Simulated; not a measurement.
## Compressing SnAu: a fit and a missing row

SnAu, P6_3/mmc, a = 4.355 Å, c = 5.607 Å. The structure is a COD entry; whether it is the stable form wasn't checked. The program: r2SCAN, PAW, 500 eV, Γ-centred 12×12×8 mesh on 4 atoms, Gaussian smearing 0.10 eV; no spin polarisation. Shape and atoms are relaxed at each volume; pressure is positive in compression.

```tsv
V (Å³/atom)	P (GPa)
20.264	?
20.955	10.22
21.646	6.16
22.336	2.79
23.027	0.00
23.718	-2.31
24.409	-4.21
25.330	-6.27
```

Q: Take V0 = 23.027 Å³/atom, fit the third-order Birch–Murnaghan form to the other rows, and predict the missing pressure.

A: With the Eulerian strain f = ½[(V0/V)^(2/3) − 1] and y = P/[3f(1 + 2f)^(5/2)], the form is the line y = B0 + 1.5 B0 (B0′ − 4) f. Rows (f, y): 0.03244, 89.7; 0.02105, 88.0; 0.01026, 86.2; -0.00976, 82.9; -0.01906, 81.1; -0.03079, 79.6. Means f = 0.0006900, y = 84.583; Σ(Δf)² = 0.003004, ΣΔfΔy = 0.4908; the slope is their ratio. y = 84.47 + 163.3 f GPa, so B0 = 84.5 GPa and B0′ = 4 + 2 × (163.3)/(3 × 84.47) = 5.29. At V = 20.264, f = 0.04448, y = 91.73 and P = 15.15 GPa. The run gave 15.18 GPa, so the fit is 0.03 GPa too low, a small miss on the scale of the series.

Spin–orbit coupling is left out, which can shift energies with elements as heavy as these.

Wall times with 4 atoms in the input, where recorded: r2SCAN fixed-volume relaxation (7 runs), 43 s to 2.8 min each; r2SCAN cell relaxation, 4.4 min. They ran on one thread of Arm Neoverse V1 or Intel Xeon 6975P-C (Granite Rapids). The times give a sense of scale, and aren't a controlled comparison. The hosts were shared, and the program was a development build.
